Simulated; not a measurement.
**Electric field gradients in K3IO**

```
K I O
1.0
     5.28300    0.00000    0.00000
     0.00000    5.28300    0.00000
     0.00000    0.00000    5.28300
K I O
3 1 1
Direct
  0.50000 0.00000 0.00000
  0.00000 0.50000 0.00000
  0.00000 0.00000 0.50000
  0.50000 0.50000 0.50000
  0.00000 0.00000 0.00000
```

Atoms are numbered in the order listed.

The cell is COD entry 8103885, as deposited and not checked against the literature; nothing was relaxed.

All numbers are computed: DFT, PBE, all-electron PAW with datasets made for the crystal, scalar-relativistic; DFT, PBE, PAW with the program's default frozen-core files, scalar-relativistic.

For the crystal-made all-electron datasets (AE datasets): a Γ-centred 5×5×5 k mesh, Fermi–Dirac smearing of 0.02 eV, cutoff 220 eV (chosen by the program for this cell), no spin polarisation. PAW takes a cutoff of 420 eV at this cell. The runs share mesh, smearing and spin set-up.

No spin–orbit coupling: at heavy atoms the gradients can be off by tens of per cent for that reason.

Vzz is the principal value of largest size of the traceless field-gradient tensor, in 10²¹ V/m², and η = (Vxx − Vyy)/Vzz with |Vzz| ≥ |Vyy| ≥ |Vxx|.

```tsv
site	site symmetry	Vzz (η), AE datasets	Vzz (η), PAW
K1	4/mm.m	-8.11 (η = 0.00)	-8.18 (η = 0.00)
I4	m-3m	0 (under 0.004)	0 (under 0.004)
O5	m-3m	0 (under 0.004)	0 (under 0.004)
```

The Cartesian tensor at K1 from AE datasets, in 10²¹ V/m²:

```
-8.11  0.00  0.00
 0.00  4.05  0.00
 0.00  0.00  4.05
```

Q: Taking Q(K-39) = 0.0585 b, what quadrupole coupling constant follows at K1 from AE datasets?

A: Cq = eQVzz/h = 24.180 MHz × 0.0585 × (-8.11) = -11.5 MHz.

Of two timed runs behind this (inputs of 5 atoms), the shorter took 14 s of wall time and the longer 16 s, on 2 threads (processor not recorded). The program was a development build.
